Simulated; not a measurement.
The system is MgS (Niningerite).

```
S Mg
1.0
     0.00000    2.60165    2.60165
     2.60165    0.00000    2.60165
     2.60165    2.60165    0.00000
S Mg
1 1
Direct
  0.50000 0.50000 0.50000
  0.00000 0.00000 0.00000
```

Base run:

| Quantity | Value |
| --- | --- |
| Program | unnamed code |
| Functional | revPBE |
| Potentials or basis | all-electron LAPW, scalar-relativistic |
| Cutoff | 183 eV |
| Density cutoff | 733 eV |
| Basis error allowed | 0.001 eV/atom |
| k mesh | 9 × 9 × 9 |
| Occupations | fermi-dirac, width 0.05 eV |
| Spin | no spin polarisation |

Its results: band gap on the k mesh 3.04 eV, indirect (least direct gap 3.85 eV); pressure 2.9 GPa.

After a change of settings the same cell gave: band gap on the k mesh 2.92 eV, indirect (least direct gap 3.72 eV); pressure 1.2 GPa. Which change was it?
A. functional from revPBE to PBE
B. functional from revPBE to PBEsol; potentials or basis from all-electron LAPW, scalar-relativistic to all-electron LAPW, non-relativistic
C. functional from revPBE to PBEsol
D. functional from revPBE to r2SCAN

A.

PBE binds more tightly than revPBE, so the same cell stands under less pressure.

Caveats: the mesh misses the band edges, which the band path finds closer together.

Not every run made on this cell is shown here.

Run times: 8 timed runs behind this (inputs of 2 atoms) took 3.5 to 8.3 s of wall time each (median 5.8 s), on one thread of various AMD EPYC and Arm Neoverse processors. Among them: PBEsol band structure (3 runs), 4.4 to 6.9 s each; revPBE band structure, 4.9 s; PBE band structure, 6.9 s; r2SCAN band structure, 8.3 s. This isn't a like-for-like benchmark. The hosts were shared, and the program was a development build.
